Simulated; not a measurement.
# BiF₃: the gap against volume

BiF₃, Fm-3m, a = 5.751 Å. The structure is a COD entry; whether it is the stable form wasn't checked. The program: PBE+D3(BJ), PAW, 420 eV, Γ-centred 8×8×8 mesh on 4 atoms, Gaussian smearing 0.02 eV; no spin polarisation. Symmetry fixes shape and atoms, so the cell is only scaled; x = ln(V/V0) with V0 = 11.886 Å³/atom. The gap is read at the mesh points alone.

| x | gap y (eV) |
| --- | --- |
| -0.1278 | 4.837 |
| -0.0943 | ? |
| -0.0619 | 4.485 |
| -0.0305 | 4.311 |
| 0.0000 | 4.140 |
| 0.0296 | 3.973 |
| 0.0583 | 3.812 |
| 0.0953 | 3.606 |

Question: Fit a straight line to the other rows, give the volume deformation potential of the gap and its pressure coefficient, and predict the missing gap. B0 = 132.9 GPa.

Answer: Means x = -0.005286, y = 4.1663; Σ(Δx)² = 0.03426, ΣΔxΔy = -0.1896; the slope is their ratio. y = 4.1370 − 5.5357 x. The slope is the deformation potential a = dE_g/d ln V = -5.54 eV, and dE_g/dP = −a/B0 = 41.7 meV/GPa. At x = -0.0943 the fit asked for gives 4.659 eV. The run gave 4.661 eV, so the fit is 0.002 eV too low, within the rms miss on the fitted rows (0.004 eV).

Spin-orbit coupling is left out, which matters for the bands of heavy elements.

Wall times with 4 atoms in the input, where recorded: PBE+D3(BJ) single point (7 runs), 1.4 to 1.6 s each; PBE+D3(BJ) cell relaxation, 11 s. They ran on one thread of Arm Neoverse V2. The times give a sense of scale, and aren't a controlled comparison. The hosts were shared, and the program was a development build.
